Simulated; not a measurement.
## GdBi: the effect of starting spin order

GdBi:

```xyz
2
Lattice="0.0000 3.1941 3.1941 3.1941 0.0000 3.1941 3.1941 3.1941 0.0000" Properties=species:S:1:pos:R:3 pbc="T T T"
Bi    3.1941    3.1941    3.1941
Gd    0.0000    0.0000    0.0000
```

The cell is a database's computed one.

Alike in all runs:

| Item | Value |
| --- | --- |
| Program | unnamed code |
| Task | single point |
| Functional | PBE |
| Potentials or basis | built-in PAW |
| Cutoff | 420 eV (not typed: the program's choice for these potentials) |
| k mesh | 7 × 7 × 7 |
| Occupations | fermi-dirac, width 0.05 eV |

| starting spin order | spin | starting moments | energy over the lowest run (meV/atom) | pressure (GPa) | final net moment (μB) | final largest site moment (μB) |
| --- | --- | --- | --- | --- | --- | --- |
| spin off | no spin polarisation | - | ? | ? | ? | ? |
| fm | collinear spin, ferromagnetic start | [0.0, 7.0] μB | 0.0 | 0.4 | 6.99 | 6.95 |
| random | collinear spin, random start | [0.0, 0.21] μB | 0.0 | 0.4 | 6.99 | 6.95 |

**Question.** What does the run with starting spin order spin off give?

**Answer.** Energy over the lowest run 3836.6 meV/atom; pressure 1.0 GPa; final net moment 0.00 μB; final largest site moment 0.00 μB.

Cost: 3 timed runs behind this (PBE single point; inputs of 2 atoms) needed 2.3 to 4.7 s of wall time each, on 2 threads of Intel Xeon 6975P-C (Granite Rapids). Launch command: `dft run input.yaml --threads 2 --pin off --max-ram 5632MiB --backend cpu --events-out ev --progress --plain --runs-dir out`. The hosts were shared with other jobs. The program was a development build.
